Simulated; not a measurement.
# CuI (Marshite) (F-43m): further runs

The runs below take CuI (Marshite) through relaxation of cell and atoms, with PBEsol.

Program: an electronic-structure code. These are calculated values, not measurements. Logs are shortened: lines on timing, memory, paths and dates and some standing lists are left out, and cuts for length are marked.

## 1. Starting point

It takes space group F-43m (No. 216, cubic). Conventional cell: a = 6.063 Å, b = 6.063 Å, c = 6.063 Å, α = 90.00°, β = 90.00°, γ = 90.00°. Around I (site symmetry -43m) lie 4 Cu at 2.63 Å. Cu (site symmetry -43m) has 4 I at 2.63 Å as nearest neighbours.

## 2. Relaxation of cell and atoms, PBEsol

The input, input.yaml:

```yaml
crystal:
  lattice:
    - [0.0, 3.0315, 3.0315]
    - [3.0315, 0.0, 3.0315]
    - [3.0315, 3.0315, 0.0]
  atoms:
    - { symbol: I, position: [0.0, 0.0, 0.0] }
    - { symbol: Cu, position: [0.75, 0.75, 0.75] }
kpoints:
  mp_grid: { grid: [8, 8, 8] }
scf:
  occupations: { method: fermi_dirac, width: 0.05 }
hamiltonian:
  xc: pbesol
  pseudopotentials: { kind: all_electron, lapw: { basis_error: 0.001 } }
output:
  forces: true
  stress: true
relax:
  f_tol: 0.005
  max_steps: 60
  cell: {}
```

Potentials or basis: all-electron LAPW, scalar-relativistic.

Started as:

```sh
$ dft run input.yaml --threads 1 --pin off --max-ram 3072MiB --backend cpu --events-out ev --progress --plain --runs-dir out
```

Log:

```text
Warning: RAYON_NUM_THREADS=1 ignored (pool sized by the plan → 1); use --threads N
The last accepted step is kept in <dir> (removed where the run ends without a failure and the disk answers)
LAPW: plane waves up to 8.948 Å⁻¹, error target 1.0e-3 eV per atom; small_component_spin mean_spin; Cu in spheres of 1.259 Å, 19 of its electrons in bands, Dirac shells []; I in spheres of 1.287 Å, 25 of its electrons in bands, Dirac shells [] (how accurate: hamiltonian.pseudopotentials.lapw.basis_error, Limitations)
Engine: dft, aarch64-unknown-linux-gnu
Pseudopotentials: kind: all_electron
Pseudopotential: I, LAPW, valence charge 25, lapw/all_electron/scalar/gaussian/I, Koelling and Harmon's equation, gaussian nucleus
Pseudopotential: Cu, LAPW, valence charge 19, lapw/all_electron/scalar/gaussian/Cu, Koelling and Harmon's equation, gaussian nucleus
Functional definition: PBEsol
  exchange = pbesol_x
  correlation = pbesol_c
Crystal: 2 atoms, lattice volume = 55.719 Å³
Basis set: ecut = 305.0462000667853 eV, 645 PW (Γ), exchange–correlation at level 2
Bands: 27, of which v1, the nominal top of the filled ones, is band 22 counted from 1 (21 counted from 0)
Symmetry: 24 space group operations
Space group: F-43m (ITA 216), of the structure as read, at distance tolerance 3.8e-5 Å
k-points: 29 of 512 (time reversal used)
Non-local potential: I, projectors of the file, none
Non-local potential: Cu, projectors of the file, none
Initial density: superposition of atomic densities (chi_scale 0.1, normalization cell, long waves kept (reshape's long-wave potential 0.00 eV rms))
Initial wavefunctions: plane waves of lowest kinetic energy (no species holds an atomic orbital)
Functional: x = pbesol(κ = 0.804, μ = 0.12345679012345678), c = pbesol(β = 0.046)
iter 1 solved again at ethr=3.89e-4 eV; its pass at ethr=1.00e-1 eV (dr2=1.71e-1 eV) is discarded
SCF iter   1: F=—  HF=-238559.647393 eV  |F-HF|=—  |Δ(HF+E_count)|=         —  Δρ=1.85e-2  dr2=1.73e-1  ethr=3.89e-4  ⟨swp⟩=2.6  Hψ=5276  notcnv=0
preconditioner: auto → none  [insulator: Δε(μ)=0.289 eV  Ē_g=9.106 eV  σ=0.050 eV  W_gap=0.86  n_scr=14 (ndim 8)  ℏωp=21.1 eV  f_vac=0.215  D(μ)=0.02/eV (n_scr^D=0)  ε∞_Penn≈6.4]
SCF iter   2: F=—  HF=-238560.150552 eV  |F-HF|=—  |Δ(HF+E_count)|=   5.03e-1  Δρ=1.63e-2  dr2=2.89e-1  ethr=3.89e-4  ⟨swp⟩=3.0  Hψ=2621  notcnv=0  recentre
SCF iter   3: F=—  HF=-238559.392770 eV  |F-HF|=—  |Δ(HF+E_count)|=   7.58e-1  Δρ=6.37e-3  dr2=1.72e-2  ethr=3.89e-4  ⟨swp⟩=3.0  Hψ=2505  notcnv=0
SCF iter   4: F=—  HF=-238559.394062 eV  |F-HF|=—  |Δ(HF+E_count)|=         —  Δρ=2.50e-3  dr2=4.34e-3  ethr=3.90e-5  ⟨swp⟩=2.0  Hψ=2200  notcnv=0
the basis was enlarged: its passes take 53.8 KiB over the memory plan, 1 of 1 planned eigensolver slots
iter 5 solved again at ethr=3.98e-7 eV; its pass at ethr=9.87e-6 eV (dr2=1.75e-4 eV) is discarded
SCF iter   5: F=—  HF=-238559.388117 eV  |F-HF|=—  |Δ(HF+E_count)|=   5.95e-3  Δρ=4.80e-4  dr2=1.74e-4  ethr=3.98e-7  ⟨swp⟩=2.0  Hψ=3799  notcnv=0
SCF iter   6: F=—  HF=-238559.387924 eV  |F-HF|=—  |Δ(HF+E_count)|=   1.92e-4  Δρ=1.03e-4  dr2=8.01e-6  ethr=3.95e-7  ⟨swp⟩=2.6  Hψ=2193  notcnv=0
SCF iter   7: F=—  HF=-238559.387918 eV  |F-HF|=—  |Δ(HF+E_count)|=   6.03e-6  Δρ=2.37e-5  dr2=6.42e-7  ethr=1.82e-8  ⟨swp⟩=3.0  Hψ=2328  notcnv=0
SCF iter   8: F=—  HF=-238559.387918 eV  |F-HF|=—  |Δ(HF+E_count)|=   5.22e-7  Δρ=8.64e-6  dr2=8.13e-8  ethr=1.46e-9  ⟨swp⟩=2.0  Hψ=2166  notcnv=0
SCF iter   9: F=-238559.387918 eV  HF=-238559.387918 eV  |F-HF|=1.28e-8  |Δ(HF+E_count)|=   8.06e-8  Δρ=1.49e-6  dr2=2.25e-9  ethr=1.85e-10  ⟨swp⟩=2.7  Hψ=2199  notcnv=0
SCF 1 converged in 9 iterations: F = -238559.387918 eV  dr2 = 2.25e-9
relax step   1: F+E_penalty+E_count = -238559.38791776 eV  Δ(F+E_penalty+E_count) = +0.000e0 eV  max|allowed force component| = 7.401e-17 eV/Å  Δτ_max = 0.0000 Å  P = -2.583 GPa  Ω = 55.719 Å³  (9 SCF iters, accepted)
Crystal: 2 atoms, lattice volume = 52.390 Å³
Basis set: ecut = 317.83422332751604 eV, 645 PW (Γ), exchange–correlation at level 2
Initial density: handed on by an earlier stage of this run
Initial wavefunctions: those handed on with the density
iter 1 solved again at ethr=5.78e-7 eV; its pass at ethr=1.00e-1 eV (dr2=2.54e-4 eV) is discarded
SCF iter   1: F=—  HF=-238559.417222 eV  |F-HF|=—  |Δ(HF+E_count)|=         —  Δρ=8.42e-4  dr2=2.55e-4  ethr=5.78e-7  ⟨swp⟩=4.3  Hψ=4541  notcnv=0
preconditioner: auto → none  [insulator: Δε(μ)=1.136 eV  Ē_g=9.922 eV  σ=0.050 eV  W_gap=1.00  n_scr=14 (ndim 8)  ℏωp=21.8 eV  f_vac=0.199  D(μ)=0.00/eV (n_scr^D=0)  ε∞_Penn≈5.8]
SCF iter   2: F=—  HF=-238559.418525 eV  |F-HF|=—  |Δ(HF+E_count)|=   1.30e-3  Δρ=1.07e-3  dr2=1.24e-3  ethr=5.78e-7  ⟨swp⟩=3.0  Hψ=2378  notcnv=0  recentre
SCF iter   3: F=—  HF=-238559.416505 eV  |F-HF|=—  |Δ(HF+E_count)|=   2.02e-3  Δρ=3.49e-4  dr2=7.06e-5  ethr=5.78e-7  ⟨swp⟩=3.0  Hψ=2352  notcnv=0
iter 4 solved again at ethr=9.84e-10 eV; its pass at ethr=1.60e-7 eV (dr2=4.33e-7 eV) is discarded
SCF iter   4: F=—  HF=-238559.416495 eV  |F-HF|=—  |Δ(HF+E_count)|=   9.40e-6  Δρ=3.26e-5  dr2=4.32e-7  ethr=9.84e-10  ⟨swp⟩=2.2  Hψ=3788  notcnv=0
SCF iter   5: F=-238559.416496 eV  HF=-238559.416496 eV  |F-HF|=2.32e-8  |Δ(HF+E_count)|=   5.53e-7  Δρ=9.36e-6  dr2=4.01e-8  ethr=9.81e-10  ⟨swp⟩=3.0  Hψ=2229  notcnv=0
SCF 2 converged in 5 iterations: F = -238559.416496 eV  dr2 = 4.01e-8
relax step   2: F+E_penalty+E_count = -238559.41649588 eV  Δ(F+E_penalty+E_count) = -2.858e-2 eV  max|allowed force component| = 4.626e-17 eV/Å  Δτ_max = 0.0000 Å  P = +0.004 GPa  Ω = 52.390 Å³  (5 SCF iters, accepted)
iter 1 solved again at ethr=9.12e-11 eV; its pass at ethr=1.00e-1 eV (dr2=4.01e-8 eV) is discarded
SCF iter   1: F=—  HF=-238559.416497 eV  |F-HF|=—  |Δ(HF+E_count)|=         —  Δρ=9.37e-6  dr2=4.02e-8  ethr=9.12e-11  ⟨swp⟩=6.1  Hψ=4116  notcnv=0
preconditioner: auto → none  [insulator: Δε(μ)=1.173 eV  Ē_g=9.952 eV  σ=0.050 eV  W_gap=1.00  n_scr=14 (ndim 8)  ℏωp=21.8 eV  f_vac=0.199  D(μ)=0.00/eV (n_scr^D=0)  ε∞_Penn≈5.8]
SCF iter   2: F=-238559.416497 eV  HF=-238559.416497 eV  |F-HF|=5.97e-9  |Δ(HF+E_count)|=   3.90e-8  Δρ=5.04e-6  dr2=9.35e-9  ethr=9.12e-11  ⟨swp⟩=3.0  Hψ=2196  notcnv=0
SCF 3 converged in 2 iterations: F = -238559.416497 eV  dr2 = 9.35e-9
relax step   3: F+E_penalty+E_count = -238559.41649696 eV  Δ(F+E_penalty+E_count) = -1.075e-6 eV  max|allowed force component| = 4.626e-17 eV/Å  Δτ_max = 0.0000 Å  P = +0.003 GPa  Ω = 52.390 Å³  stress off target by 3.50e-3 GPa  SCF on the basis re-selected at this cell (its energy is not comparable with the rows above)  (2 SCF iters)
basis re-selected at this cell: Δ(F+E_penalty+E_count) = -1.075e-6 eV, ΔP = -0.000 GPa vs the last step (what re-selecting the basis moved, after the strain that the cell walked since its last selection, with what the two solves' SCF thresholds leave and, on support functions, any second-order correction that the steps lacked; it is no measure of the basis error at this ecutwfc). This SCF's stress stands 3.50e-3 GPa from its target on what of the cell is left free (relax.cell.stress_tol is 5.00e-2 GPa) and its largest allowed force component is 4.63e-17 eV/Å (relax.f_tol is 5.00e-3 eV/Å): within both
SCF converged after 2 iterations
Free energy (F): -238559.416497 eV
Harris-Foulkes:  -238559.416497 eV  (|F-HF|=5.97e-9)
Internal energy: -238559.416497 eV  (E = F + TS)
E sigma→0 (E₀):  -238559.416497 eV
Entropy (-TS):   -0.000000 eV (-0.000 meV/atom)
Fermi energy:    10.756521 eV
--- Per-component energies (eV) ---
  E_band       = -1810.654189
  E_kinetic    = 250608.568498
  E_xc         = -6663.393777
  E_electrostatic = -482504.591218  (all electrons and nuclei)
  E_smearing   = -0.000000  (= −TS)
  E_closure    = 0.000000  (closes the sum)
  E_atoms      = -238553.111651  (free atoms, spherical and without spin; not in F)
  Σ components = -238559.416497   (vs F -238559.416497, Δ=0.00e0)
  Basis errors (estimates in eV, not in F): energy 4.8e-4 per atom: plane waves 4.4e-4 (2.6e-4 summed), levels above the bands 1.0e-56, relativity 1.2e-8, radial functions 4.7e-5, core shells 4.6e-8; eigenvalues (radial functions only) 3.6e-7; not estimated: angular momenta, meshes, grids; target (lapw.basis_error) 1.0e-3; muffin-tin radii Cu 1.234 Å, I 1.261 Å
--- Forces (eV/Å), atoms counted from 1 ---
  atom   1  I      0.00000000     0.00000000    -0.00000000
  atom   2  Cu    -0.00000000    -0.00000000     0.00000000
  max |Σ_I F_I| component: 3.70e-17 eV/Å
--- Stress (GPa, compression-positive) ---
        0.003499      -0.000000      -0.000000
       -0.000000       0.003499       0.000000
       -0.000000       0.000000       0.003499
  P = ⅓ Tr σ = 0.0035 GPa (0.035 kbar)
--- Relaxed structure (2 steps of the walk, 2 accepted, 1 SCFs on fresh bases) ---
  F+E_penalty+E_count = -238559.41649696 eV   max|allowed force component| = 4.626e-17 eV/Å   (the final SCF, on the basis selected at the relaxed cell)
  cell:  # Å, volume = 52.3902 Å³
    - [-3.261038101053178e-33, 2.969887872194824, 2.969887872194824]
    - [2.969887872194824, 6.114446439474707e-33, 2.969887872194824]
    - [2.969887872194824, 2.969887872194824, -2.85340833842153e-33]
  atoms:
    - { symbol: I, position: [-7.6236712296377486e-34, 1.1859044134992054e-33, 5.082447486425166e-34] }
    - { symbol: Cu, position: [0.7500000000000002, 0.7500000000000002, 0.7500000000000002] }
```

It took 39 s on 1 thread of Arm Neoverse V2, shared host; peak memory 0.33 GiB.

What came out:

| Property | Result |
| --- | --- |
| Free energy | -238559.4165 eV |
| Relaxed volume | 26.20 Å³/atom |
| Relaxed cell | a = 4.200 Å, b = 4.200 Å, c = 4.200 Å, α = 60.00°, β = 60.00°, γ = 60.00° |
| Space group after relaxing (to 0.05 Å) | F-43m (No. 216) |
| Energy gained by relaxing | 14.3 meV/atom |
| Ionic steps | 3 |
| Pressure after relaxing | 0.0 GPa |
| Band gap on the k mesh | 1.17 eV |

The path:
```tsv
step	energy change (eV)	largest force (eV/Å)	volume (Å³)
1	0.0000	0.0000	55.72
2	-0.0286	0.0000	52.39
3	-0.0286	0.0000	52.39
```

Final structure:
```
I Cu
1.0
     0.00000    2.96989    2.96989
     2.96989    0.00000    2.96989
     2.96989    2.96989    0.00000
I Cu
1 1
Direct
  0.00000 0.00000 0.00000
  0.75000 0.75000 0.75000
```

Caveat: spin-orbit coupling is left out, which moves the levels of the heavy elements.

## 3. Relaxation of cell and atoms, PBEsol, target pressure 5 GPa, at which the enthalpy is minimised

Edit input.yaml of step 2 so:

```diff
@@ -21,2 +21,2 @@
   max_steps: 60
-  cell: {}
+  cell: { p_target: 5 }
```

Potentials or basis: all-electron LAPW, scalar-relativistic.

Started as:

```sh
$ dft run input.yaml --threads 1 --pin off --max-ram 3072MiB --backend cpu --events-out ev --progress --plain --runs-dir out
```

Log:

```text
Warning: RAYON_NUM_THREADS=1 ignored (pool sized by the plan → 1); use --threads N
[... 1 set-up line as earlier in the session ...]
LAPW: plane waves up to 8.948 Å⁻¹, error target 1.0e-3 eV per atom; small_component_spin mean_spin; Cu in spheres of 1.259 Å, 19 of its electrons in bands, Dirac shells []; I in spheres of 1.287 Å, 25 of its electrons in bands, Dirac shells [] (how accurate: hamiltonian.pseudopotentials.lapw.basis_error, Limitations)
[... 7 set-up lines as earlier in the session ...]
Crystal: 2 atoms, lattice volume = 55.719 Å³
Basis set: ecut = 305.0462000667853 eV, 645 PW (Γ), exchange–correlation at level 2
Bands: 27, of which v1, the nominal top of the filled ones, is band 22 counted from 1 (21 counted from 0)
[... 1 set-up line as earlier in the session ...]
[... 74 lines left out ...]
  E_xc         = -6664.418899
  E_electrostatic = -482507.920248  (all electrons and nuclei)
  E_smearing   = -0.000000  (= −TS)
  E_closure    = 0.000000  (closes the sum)
  E_atoms      = -238553.111651  (free atoms, spherical and without spin; not in F)
  Σ components = -238559.357399   (vs F -238559.357399, Δ=0.00e0)
  Basis errors (estimates in eV, not in F): energy 5.4e-4 per atom: plane waves 4.9e-4 (2.9e-4 summed), levels above the bands 5.9e-57, relativity 1.1e-8, radial functions 5.1e-5, core shells 1.1e-7; eigenvalues (radial functions only) 4.1e-7; not estimated: angular momenta, meshes, grids; target (lapw.basis_error) 1.0e-3; muffin-tin radii Cu 1.200 Å, I 1.227 Å
--- Forces (eV/Å), atoms counted from 1 ---
  atom   1  I      0.00000000    -0.00000000    -0.00000000
  atom   2  Cu     0.00000000     0.00000000     0.00000000
  max |Σ_I F_I| component: 4.63e-17 eV/Å
--- Stress (GPa, compression-positive) ---
        4.999669      -0.000000      -0.000000
       -0.000000       4.999669       0.000000
       -0.000000       0.000000       4.999669
  P = ⅓ Tr σ = 4.9997 GPa (49.997 kbar)
--- Relaxed structure (4 steps of the walk, 4 accepted, 1 SCFs on fresh bases) ---
  F+E_penalty+E_count = -238559.35739945 eV   max|allowed force component| = 1.850e-17 eV/Å   (the final SCF, on the basis selected at the relaxed cell)
  cell:  # Å, volume = 48.2726 Å³
    - [-9.783114303159532e-33, 2.889949596123273, 2.889949596123273]
    - [2.889949596123273, 2.2929174148030153e-32, 2.889949596123273]
    - [2.889949596123273, 2.889949596123273, 1.8343339318424106e-33]
  atoms:
    - { symbol: I, position: [-2.456516285105496e-33, 3.229471840332657e-33, 1.9376831041995935e-33] }
    - { symbol: Cu, position: [0.75, 0.75, 0.75] }
```

Wall time 61 s (1 thread of Arm Neoverse V2, shared host); peak memory 0.33 GiB.

What came out:

```
Free energy                                            : -238559.3574 eV
Relaxed volume                                         : 24.14 Å³/atom
Relaxed cell                                           : a = 4.087 Å, b = 4.087 Å, c = 4.087 Å, α = 60.00°, β = 60.00°, γ = 60.00°
Space group after relaxing (to 0.05 Å)                 : F-43m (No. 216)
Energy change on relaxing (the enthalpy is what falls) : +15.3 meV/atom
Ionic steps                                            : 5
Pressure after relaxing                                : 5.0 GPa
Band gap on the k mesh                                 : 1.42 eV
```

The path:
```tsv
step	energy change (eV)	largest force (eV/Å)	volume (Å³)
1	0.0000	0.0000	55.72
2	0.0360	0.0000	48.10
3	0.0289	0.0000	48.32
4	0.0305	0.0000	48.27
5	0.0305	0.0000	48.27
```

Final structure:
```
I Cu
1.0
     0.00000    2.88995    2.88995
     2.88995    0.00000    2.88995
     2.88995    2.88995    0.00000
I Cu
1 1
Direct
  0.00000 0.00000 0.00000
  0.75000 0.75000 0.75000
```

Caveat: spin-orbit coupling is left out, which moves the levels of the heavy elements. PBEsol gaps usually lie below the measured ones, often by a third to a half.

## 4. Relaxation of cell and atoms, PBEsol, target pressure 10 GPa, at which the enthalpy is minimised

Edit input.yaml of step 3 so:

```diff
@@ -21,2 +21,2 @@
   max_steps: 60
-  cell: { p_target: 5 }
+  cell: { p_target: 10 }
```

Started as:

```sh
$ dft run input.yaml --threads 1 --pin off --max-ram 3072MiB --backend cpu --events-out ev --progress --plain --runs-dir out
```

It took 75 s on 1 thread of Arm Neoverse V2, shared host; peak memory 0.33 GiB.

It converged, with:

```yaml
Free_energy: -238559.2307 eV
Relaxed_volume: 22.76 Å³/atom
Relaxed_cell: a = 4.008 Å, b = 4.008 Å, c = 4.008 Å, α = 60.00°, β = 60.00°, γ = 60.00°
Space_group_after_relaxing_to_0.05_Å: F-43m (No. 216)
Energy_change_on_relaxing_the_enthalpy_is_what_falls: +78.6 meV/atom
Ionic_steps: 6
Pressure_after_relaxing: 10.0 GPa
Band_gap_on_the_k_mesh: 1.62 eV
```

Step by step:
```
step  energy change (eV)  largest force (eV/Å)  volume (Å³)
   1              0.0000                0.0000        55.72
   2              0.0407                0.0000        47.96
   3              0.2274                0.0000        44.50
   4              0.1549                0.0000        45.55
   5              0.1572                0.0000        45.52
   6              0.1572                0.0000        45.52
```

Final structure:
```
I Cu
1.0
     0.00000    2.83385    2.83385
     2.83385    0.00000    2.83385
     2.83385    2.83385    0.00000
I Cu
1 1
Direct
  0.00000 0.00000 0.00000
  0.75000 0.75000 0.75000
```

Caveat: the volume moved by over 15 %; spin-orbit coupling is left out, which moves the levels of the heavy elements.

## 5. Overview

```csv
cell,gap on the mesh (eV),pressure (GPa)
relaxed,1.17,0.0
relaxed to 5 GPa,1.42,5.0
relaxed to 10 GPa,1.62,10.0
```

Alike in all rows: task relaxation of cell and atoms; level PBEsol; potentials or basis all-electron LAPW, scalar-relativistic; no spin polarisation; k mesh 8 × 8 × 8; smearing fermi-dirac 0.05 eV; basis error allowed 0.001 eV/atom.

Caveats: spin-orbit coupling is left out, which moves the levels of the heavy elements; the volume moved by over 15 % (some runs).

Compare energies only between runs with the same functional and basis.
